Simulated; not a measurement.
Runs of the program on SiNi. Symmetry: Pnma, No. 62, orthorhombic system. The conventional cell has a = 5.173 Å, b = 3.338 Å, c = 5.605 Å, α = 90.00°, β = 90.00°, γ = 90.00°. Ni (site symmetry m) has 6 Si at 2.28 to 2.40 Å as nearest neighbours. Si (site symmetry m) has 6 Ni at 2.28 to 2.40 Å as nearest neighbours.

| task | level | cell | smearing | points for each segment of the path | gap on the mesh (eV) | pressure (GPa) | moment (μB) | relaxed volume (Å³/atom) | largest force (eV/Å) |
| --- | --- | --- | --- | --- | --- | --- | --- | --- | --- |
| relaxation of cell and atoms | LDA | relaxed | fermi-dirac 0.05 eV | - | none | 0.0 | 0.00 | (b) | - |
| relaxation of cell and atoms | revPBE+D3(BJ) | relaxed | fermi-dirac 0.05 eV | - | none | 0.0 | 0.00 | 11.57 | - |
| relaxation of cell and atoms | revPBE+D4 | relaxed | fermi-dirac 0.05 eV | - | none | 0.0 | 0.00 | (a) | - |
| relaxation of cell and atoms | PBEsol | relaxed | fermi-dirac 0.05 eV | - | none | 0.0 | 0.00 | 11.80 | - |
| band structure | BLYP | as given | fermi-dirac 0.05 eV | 10 | none | (d) | 0.00 | - | 0.16 |
| single point | PBE | as given | gaussian 0.012 eV | - | none | 1.7 | 0.00 | - | 0.05 |
| single point | PBE | as given | gaussian 0.014 eV | - | none | 1.7 | 0.00 | - | 0.05 |
| relaxation of cell and atoms | BLYP | relaxed | fermi-dirac 0.05 eV | - | none | 0.0 | 0.00 | 12.93 | - |
| relaxation of cell and atoms | PBEsol+D3(BJ) | relaxed | fermi-dirac 0.05 eV | - | none | 0.0 | 0.00 | 11.44 | 0.01 |
| relaxation of cell and atoms | RPBE+D3(BJ) | relaxed | fermi-dirac 0.05 eV | - | none | 0.0 | 0.00 | 10.09 | - |
| band structure | revPBE | as given | fermi-dirac 0.05 eV | 10 | none | 4.4 | 0.00 | - | (c) |
| band structure | PBE | as given | fermi-dirac 0.05 eV | 10 | none | 1.7 | 0.00 | - | 0.05 |

Alike in all rows: potentials or basis built-in PAW; spin collinear, ferromagnetic start; k mesh 5 × 8 × 5; cutoff (eV) 420.

Task: Fill in the values left out.

Result: (a) 11.66; (b) 11.52; (c) 0.06; (d) 9.9.

Caveats: the PAW data sets come from PBE, with cores solved anew for the run's functional, which leaves a small shift of forces and pressure (some runs); the plane-wave basis is chosen anew once the cell has moved, so the energies of steps on either side of that aren't comparable (some runs); the potentials were made for another functional, which shifts forces and pressure (some runs); pairwise dispersion overbinds metals, which lowers pressure and volume (some runs); the volume moved by over 15 % (some runs); the volume moved by -17 % from the deposited cell, more than functionals usually miss (some runs).

A k mesh can miss the band edges.

A gap of «none» marks a metal or a gap under the smearing width.

Not every run made on this cell is shown here.

Cost: 12 timed runs behind this (inputs of 8 atoms) took 10 s to 2.8 min of wall time each (median 56 s), on 4 threads of various AMD EPYC, Arm Neoverse and Intel Xeon processors. Among them: PBE single point (2 runs), 10 to 11 s each; revPBE band structure, 30 s; LDA cell relaxation, 54 s; PBEsol+D3(BJ) cell relaxation, 64 s; revPBE+D3(BJ) cell relaxation, 99 s; RPBE+D3(BJ) cell relaxation, 2.8 min. Launch command: `dft run input.yaml --threads 4 --pin off --max-ram 11264MiB --backend cpu --events-out ev --progress --plain --runs-dir out`. This isn't a like-for-like benchmark. The hosts were shared, so the times are rough. The program was a development build.
